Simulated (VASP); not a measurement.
# H15O8 (a cell with a defect) in VASP: notebook, part 2 of 2

VASP 6.6.1.

**3. Single point, PBE+D3(BJ)**

INCAR reads:

```
  ALGO = Normal
  EDIFF = 1E-6
  ENCUT = 520
  GGA = PE
  ISIF = 2
  ISMEAR = -1
  IVDW = 12
  LASPH = T
  LCHARG = F
  LREAL = Auto
  LWAVE = F
  NBANDS = 48
  NELM = 100
  PREC = Accurate
  SIGMA = 0.05
```

KPOINTS reads:

```
k-points
0
Gamma
  2 2 2
```

POSCAR reads:

```
H15O8
1.0
    4.6779000000      0.0000000000      0.0000000000
    0.0000000000      4.6779000000      0.0000000000
    0.0000000000      0.0000000000      6.8029000000
H O
15 8
Direct
    0.0226169863      0.0775134141      0.4356965412
    0.3838260758      0.2460078240      0.2113951403
    0.4621518203      0.6842814083      0.8439048053
    0.3575536031      0.2243955621     -0.0044245836
    0.4922080421      0.8821479724      0.5656264240
    0.6190598345      0.5276512965      0.3269782005
    0.4545201907      0.2124457556      0.6484734451
    0.0415998632      0.0580388636      0.6861632539
    0.2920968811      0.5391521837      0.6557938526
   -0.0376237200      0.6669873234      0.4598627056
   -0.1486136942      0.4659783236      0.6632318570
   -0.0951067787      0.4431048120      1.1440709109
    1.0595780158     -0.0563500716      0.9068191507
    0.0711216572      0.8339639582      1.1744550118
    0.5511447444      0.8466192095      0.1951814667
   -0.0361914534     -0.0365762415      0.3253906422
   -0.0693473567      0.4849398234      0.5371385733
    0.0461318113      0.6033476560      0.0822590366
   -0.0036554864      0.1210799718      0.8281174205
    0.4830800145      0.5473396182      0.7264842935
    0.4364779068      0.1227260095      1.0941510238
    0.4080677227      0.0683212553      0.5518675859
    0.5840441224      0.6320784968      0.2210674859
```

Potentials or basis: VASP PAW PBE potentials, release 64 (H, O).

On the command line:

```bash
$ cat potpaw_PBE.64/H/POTCAR potpaw_PBE.64/O/POTCAR > POTCAR
$ mpirun -np 1 vasp_std > vasp.out
```

OUTCAR:

```text
EDIFF = 1E-6
   ENCUT = 520
   GGA = PE
   ISIF = 2
   ISMEAR = -1
   IVDW = 12
   LASPH = T
   LREAL = Auto
   NELM = 100
   PREC = Accurate
 IVDW          = 12

 ion  position               nearest neighbor table
   1  0.023  0.078  0.436-  16 0.96
   2  0.384  0.246  0.211-  21 1.01
   3  0.462  0.684  0.844-  20 1.03
   4  0.358  0.224  0.996-  21 0.90
   5  0.492  0.882  0.566-  22 0.96
   6  0.619  0.528  0.327-  23 0.89
   7  0.455  0.212  0.648-  22 0.97
   8  0.042  0.058  0.686-  19 1.03
   9  0.292  0.539  0.656-  20 1.02
  10  0.962  0.667  0.460-  17 1.01
  11  0.851  0.466  0.663-  17 0.94
  12  0.905  0.443  0.144-  18 1.08
  13  0.060  0.944  0.907-  19 1.03
  14  0.071  0.834  0.174-  18 1.25  16 1.29
  15  0.551  0.847  0.195-  23 1.03
  16  0.964  0.963  0.325-   1 0.96  14 1.29
  17  0.931  0.485  0.537-  11 0.94  10 1.01
  18  0.046  0.603  0.082-  12 1.08  14 1.25
  19  0.996  0.121  0.828-  13 1.03   8 1.03
  20  0.483  0.547  0.726-   9 1.02   3 1.03
  21  0.436  0.123  0.094-   4 0.90   2 1.01
  22  0.408  0.068  0.552-   5 0.96   7 0.97
[... 217 lines left out ...]
 Fermi energy:        -0.9902471216

 k-point     1 :       0.0000    0.0000    0.0000
  band No.  band energies     occupation
      1     -21.4593      2.00000
      2     -21.0304      2.00000
      3     -20.4812      2.00000
      4     -19.9593      2.00000
      5     -19.8470      2.00000
      6     -19.3622      2.00000
[... 357 lines left out ...]
     42       9.9237      0.00000
     43      10.3224      0.00000
 [bands above 43 left out]

------------------------ aborting loop because EDIFF is reached ----------------------------------------

 Edisp (eV)   -1.28289

 E8    (eV) :    -0.2686

  FORCE on cell =-STRESS in cart. coord.  units (eV):
  Direction    XX          YY          ZZ          XY          YZ          ZX
  --------------------------------------------------------------------------------------
  -------------------------------------------------------------------------------------
  Total       6.69232     0.82868     7.01412    -2.20051    -1.26303     1.21523
  in kB      72.02636     8.91867    75.48970   -23.68305   -13.59346    13.07899
  external pressure =       52.14 kB  Pullay stress =        0.00 kB

 VOLUME and BASIS-vectors are now :
 -----------------------------------------------------------------------------
  energy-cutoff  :      520.00
  volume of cell :      148.87
      direct lattice vectors                 reciprocal lattice vectors
     4.677900000  0.000000000  0.000000000     0.213771137  0.000000000  0.000000000
     0.000000000  4.677900000  0.000000000     0.000000000  0.213771137  0.000000000
     0.000000000  0.000000000  6.802900000     0.000000000  0.000000000  0.146996134

 POSITION                                       TOTAL-FORCE (eV/Angst)
 -----------------------------------------------------------------------------------
      0.10580      0.36260      2.96400         0.841457      1.026061     -0.174140
      1.79550      1.15080      1.43810         0.346047     -1.130329     -1.220423
      2.16190      3.20100      5.74100        -0.028015     -1.608160     -1.420558
      1.67260      1.04970      6.77280        -1.845720      2.371689     -3.949354
      2.30250      4.12660      3.84790         0.711961     -0.286691      0.637588
      2.89590      2.46830      2.22440         1.167518     -2.071351      5.738091
[... 15 lines left out ...]
      1.90890      0.31960      3.75430        -0.875622      0.386109     -1.684043
      2.73210      2.95680      1.50390        -2.376898      2.915725     -6.355989
 -----------------------------------------------------------------------------------
    total drift:                                0.014645      0.006637      0.001129

  FREE ENERGIE OF THE ION-ELECTRON SYSTEM (eV)
  ---------------------------------------------------
  free  energy   TOTEN  =      -107.0777712447 eV

  energy  without entropy=     -107.0310953571  energy(sigma->0) =     -107.05443330
```

OSZICAR:

```text
N       E                     dE             d eps       ncg     rms          rms(c)
DAV:   1     0.310347906127E+03    0.31035E+03   -0.32712E+04   768   0.121E+03
DAV:   2    -0.919828553257E+02   -0.40233E+03   -0.38889E+03   952   0.286E+02
DAV:   3    -0.115226340845E+03   -0.23243E+02   -0.23075E+02   952   0.686E+01
[... 13 lines left out ...]
DAV:  17    -0.105794866740E+03   -0.20654E-03   -0.17822E-04   848   0.756E-02    0.132E-02
DAV:  18    -0.105794877176E+03   -0.10436E-04   -0.68471E-06   936   0.152E-02    0.113E-02
DAV:  19    -0.105794878488E+03   -0.13117E-05   -0.57771E-06   680   0.851E-03    0.169E-02
DAV:  20    -0.105794876894E+03    0.15943E-05   -0.68672E-06   568   0.762E-03    0.334E-03
DAV:  21    -0.105794877060E+03   -0.16598E-06   -0.59152E-07   464   0.344E-03
   1 F= -.10707777E+03 E0= -.10705443E+03  d E =-.466759E-01
```

stdout:

```text
POSCAR found type information on POSCAR H O
 POSCAR found :  2 types and      23 ions
 scaLAPACK will be used
 LDA part: xc-table for (Slater+PW92), standard interpolation
 POSCAR, INCAR and KPOINTS ok, starting setup
 FFT: planning ... GRIDC
 FFT: planning ... GRID_SOFT
 FFT: planning ... GRID
 WAVECAR not read
 entering main loop
```

It took 73 s on 1 thread of Intel Xeon Platinum 8488C (Sapphire Rapids), shared host; peak memory 0.25 GiB.

Results:

```
Free energy                : -107.0778 eV
Pressure                   : 5.2 GPa
Largest force              : 7.386 eV/Å
Band gap on the k mesh     : none (metal or under the smearing width)
Dispersion energy per atom : -0.056 eV
```

Forces in eV/Å, atoms in the order of the input:
```
H    0.841  1.026 -0.174
H    0.346 -1.130 -1.220
H   -0.028 -1.608 -1.421
H   -1.846  2.372 -3.949
H    0.712 -0.287  0.638
H    1.168 -2.071  5.738
H    0.873 -0.294  0.834
H   -0.092  0.591  2.074
H    0.178  0.224  0.679
H   -0.597  0.501  0.606
H   -1.009  0.855  1.522
H    2.078  2.510 -1.328
H   -1.049  1.360 -0.956
H   -0.934 -1.671  1.063
H    0.152 -0.847  0.771
O   -0.707 -0.816 -0.618
O    2.617 -0.737 -2.621
O   -0.370 -0.858  0.548
O    0.609 -2.517 -0.782
O   -1.339  1.685  1.488
O    1.651 -1.588  5.146
O   -0.876  0.386 -1.684
O   -2.377  2.916 -6.356
```

Stress tensor (GPa, compression positive):
```
 7.20 -2.37  1.31
-2.37  0.89 -1.36
 1.31 -1.36  7.55
```

Levels at points of the mesh, in eV from the Fermi level:
```csv
k point,band 29,band 30,band 31,band 32,band 33,band 34
"(0.00, 0.00, 0.00)",-0.69,-0.38,-0.15,0.12,4.27,7.10
"(0.50, 0.00, 0.00)",-0.78,-0.49,-0.31,-0.13,5.99,6.44
"(0.00, 0.50, 0.00)",-0.81,-0.62,-0.10,0.06,6.17,6.94
"(0.50, 0.50, 0.00)",-0.72,-0.58,-0.40,-0.10,6.54,7.45
"(0.00, 0.00, 0.50)",-0.65,-0.39,-0.26,0.11,5.40,5.95
"(0.50, 0.00, 0.50)",-0.72,-0.53,-0.31,-0.15,6.47,7.34
"(0.00, 0.50, 0.50)",-0.82,-0.54,-0.17,0.06,6.45,7.13
"(0.50, 0.50, 0.50)",-0.71,-0.61,-0.44,-0.08,6.61,7.56
```

Caveat: the k mesh is coarse (spacing up to 0.67 Å⁻¹), so the values aren't converged; an odd number of electrons without spin polarisation forces a metal; a magnetic or distorted state may lie lower.
